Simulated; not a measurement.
**All-electron card of CaSi$_{2}$**

```yaml
crystal:
  lattice:
    - [3.85000, 0.00000, 0.00000]
    - [-1.92500, 3.33420, 0.00000]
    - [0.00000, 0.00000, 5.20000]
  atoms:
    - { symbol: Ca, position: [0.00000, 0.00000, 0.00000] }
    - { symbol: Si, position: [0.33333, 0.66667, 0.40000] }
    - { symbol: Si, position: [0.66667, 0.33333, 0.60000] }
```

Atom numbers follow the list: Ca1, Si2, Si3.

Conventional cell: a = 3.850 Å, b = 3.850 Å, c = 5.200 Å, α = 90.00°, β = 90.00°, γ = 120.00°. Ca (atom 1) has 6 Si at 3.04 Å as nearest neighbours. Si (atom 2) has 3 Si at 2.45 Å as nearest neighbours.

The cell comes from COD entry 1536814, which wasn't checked; take it as a given geometry.

All numbers are computed: DFT, LDA, all-electron LAPW, scalar-relativistic; DFT, LDA, PAW with the program's default frozen-core files, scalar-relativistic.

For LAPW: a Γ-centred 11×11×7 k mesh, Fermi–Dirac smearing of 0.08 eV, basis error target 0.5 meV/atom, no spin polarisation. PAW takes a cutoff of 420 eV at this cell (files made with PBE, cores remade for this functional). The runs share mesh, smearing and spin set-up. Values come from LAPW unless marked.

```json
{"Bader charges (from the PAW run)": "Ca1 +1.25, Si2 -0.62 e", "Löwdin charges (with 0.38 e of the cell spilling out of the atomic basis, so their sizes and signs hang on that basis)": "Ca1 1.52, Si2 -0.57 e", "Band gap": "none: bands cross the Fermi level, a metal", "Density of states at the Fermi level (0.2 eV bin)": "0.19 states/eV per cell", "Volume per atom": "22.25 Å³"}
```

Problem. Predict this quantity. Stress xx, yy, zz (compression positive).

Solution. -3.43, -3.43, -7.38 GPa.

Problem. Give the computed value. Largest force.

Solution. 0.833 eV/Å on Si2.

Problem. Predict this quantity. Pressure at this cell.

Solution. -4.75 GPa.

Of two timed runs behind this (inputs of 3 atoms), the shorter took 35 s of wall time and the longer 45 s, on one thread of Arm Neoverse V1. Launch command: `dft run input.yaml --threads 1 --pin off --max-ram 4096MiB --backend cpu --events-out ev --progress --plain --runs-dir out`. The hosts were shared, so the times are rough. The program was a development build.
